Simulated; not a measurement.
# Ni2Ge: a one-atom displacement scan

This session takes Ni2Ge and sets out to measure how stiffly atom 3 (Ni) is held.

Program: an electronic-structure code. Level of theory: DFT PBEsol, scalar-relativistic, plane waves, PAW. These are calculated values, not measurements.

2 further runs of the same task are left out: 1 that didn't finish, 1 set aside as unsound or not needed.

## (1) The system as given

The structure is hexagonal, space group P6_3/mmc (No. 194). The conventional cell has a = 3.972 Å, b = 3.972 Å, c = 5.014 Å, α = 90.00°, β = 90.00°, γ = 120.00°. Around Ni (site symmetry -6m2) lie 5 Ge at 2.29 to 2.51 Å and 6 Ni at 2.61 Å. Around Ni (site symmetry -3m) lie 8 Ni at 2.51 to 2.61 Å and 6 Ge at 2.61 Å. Around Ge (site symmetry -6m2) lie 11 Ni at 2.29 to 2.61 Å.

Structure file:

```
Ni Ge
1.0
     3.97196    0.00000    0.00000
    -1.98598    3.43982    0.00000
     0.00000    0.00000    5.01406
Ni Ge
4 2
Direct
  0.66667 0.33333 0.25000
  0.33333 0.66667 0.75000
  0.00000 0.00000 0.00000
  0.00000 0.00000 0.50000
  0.66667 0.33333 0.75000
  0.33333 0.66667 0.25000
```

It goes back to an entry of the Materials Project, which need not be the stable form.

It is the result of an earlier relaxation at this level (volume 11.42 Å³/atom; gap on the mesh: none (metal)).

## (2) The reference: the undisturbed cell on the scan's mesh

The input, input.yaml:

```yaml
crystal:
  lattice:
    - [3.9719628427, 0.0, 0.0]
    - [-1.9859814213, 3.4398207247, 0.0]
    - [0.0, 0.0, 5.0140594338]
  atoms:
    - { symbol: Ni, position: [0.6666666667, 0.3333333333, 0.25] }
    - { symbol: Ni, position: [0.3333333333, 0.6666666667, 0.75] }
    - { symbol: Ni, position: [0.0, 0.0, 0.0] }
    - { symbol: Ni, position: [0.0, 0.0, 0.5] }
    - { symbol: Ge, position: [0.6666666667, 0.3333333333, 0.75] }
    - { symbol: Ge, position: [0.3333333333, 0.6666666667, 0.25] }
basis:
  ecutwfc: 420
kpoints:
  mp_grid: { grid: [12, 12, 10] }
hamiltonian:
  xc: pbesol
scf:
  occupations: { method: gaussian, width: 0.15 }
output:
  forces: true
  stress: true
  eigenvalues: true
  write_density: true
  write_potential: true
  elf: true
  volumetric_format: npy
```

Command:

```console
$ dft run input.yaml --threads 1 --pin off --max-ram 2560MiB --backend cpu --events-out ev --progress --plain --runs-dir out
```

## (3) The scan: a one-atom displacement scan

Atom 3 (Ni) is moved by x along the Cartesian unit vector (0.000, 0.000, -1.000); the cell and all other atoms stay fixed. Forces below are components along that vector, summed over the moved atoms. In a periodic cell its images move with it.

## (4) Point x = -0.100 Å

Changes to input.yaml since step 2:

```diff
@@ -8,3 +8,3 @@
     - { symbol: Ni, position: [0.3333333333, 0.6666666667, 0.75] }
-    - { symbol: Ni, position: [0.0, 0.0, 0.0] }
+    - { symbol: Ni, position: [0.0, 0.0, 0.01994392] }
     - { symbol: Ni, position: [0.0, 0.0, 0.5] }
@@ -24,5 +24 @@
   eigenvalues: true
-  write_density: true
-  write_potential: true
-  elf: true
-  volumetric_format: npy
```

## (5) At x = 0.080 Å

Changes to input.yaml since step 4:

```diff
@@ -8,3 +8,3 @@
     - { symbol: Ni, position: [0.3333333333, 0.6666666667, 0.75] }
-    - { symbol: Ni, position: [0.0, 0.0, 0.01994392] }
+    - { symbol: Ni, position: [0.0, 0.0, -0.015955136] }
     - { symbol: Ni, position: [0.0, 0.0, 0.5] }
```

## (6) Point x = -0.060 Å

Changes to input.yaml since step 5:

```diff
@@ -8,3 +8,3 @@
     - { symbol: Ni, position: [0.3333333333, 0.6666666667, 0.75] }
-    - { symbol: Ni, position: [0.0, 0.0, -0.015955136] }
+    - { symbol: Ni, position: [0.0, 0.0, 0.011966352] }
     - { symbol: Ni, position: [0.0, 0.0, 0.5] }
```

## (7) At x = 0.040 Å

Changes to input.yaml since step 6:

```diff
@@ -8,3 +8,3 @@
     - { symbol: Ni, position: [0.3333333333, 0.6666666667, 0.75] }
-    - { symbol: Ni, position: [0.0, 0.0, 0.011966352] }
+    - { symbol: Ni, position: [0.0, 0.0, -0.007977568] }
     - { symbol: Ni, position: [0.0, 0.0, 0.5] }
@@ -24 +24,5 @@
   eigenvalues: true
+  write_density: true
+  write_potential: true
+  elf: true
+  volumetric_format: npy
```

## (8) x = -0.020 Å

Changes to input.yaml since step 7:

```diff
@@ -8,3 +8,3 @@
     - { symbol: Ni, position: [0.3333333333, 0.6666666667, 0.75] }
-    - { symbol: Ni, position: [0.0, 0.0, -0.007977568] }
+    - { symbol: Ni, position: [0.0, 0.0, 0.003988784] }
     - { symbol: Ni, position: [0.0, 0.0, 0.5] }
@@ -24,5 +24 @@
   eigenvalues: true
-  write_density: true
-  write_potential: true
-  elf: true
-  volumetric_format: npy
```

## (9) At x = 0.090 Å

Changes to input.yaml since step 8:

```diff
@@ -8,3 +8,3 @@
     - { symbol: Ni, position: [0.3333333333, 0.6666666667, 0.75] }
-    - { symbol: Ni, position: [0.0, 0.0, 0.003988784] }
+    - { symbol: Ni, position: [0.0, 0.0, -0.017949528] }
     - { symbol: Ni, position: [0.0, 0.0, 0.5] }
```

(Steps that only read results are left out.)

Before running it: what results should come out?

As calculated:

```
                                                        quantity       value
force constant along x, from the points at -0.020, 0 and 0.040 Å  9.71 eV/Å²
```

What this shows: Near the site the force constant is 9.71 eV/Å²; for the mass of Ni against a rigid frame that is a vibration of about 212 cm⁻¹. The undisturbed cell stays the lowest of the sampled points. Spin polarisation is off in the runs that give these values; a magnetic solution could lie lower.

Run times: 8 of the runs behind this (inputs of 6 atoms; 1 unconverged or failed) lasted 27 to 89 s of wall time each (median 48 s), on one thread of Intel Xeon Platinum 8375C (Ice Lake). The hosts were shared, so the times are rough. The program was a development build.
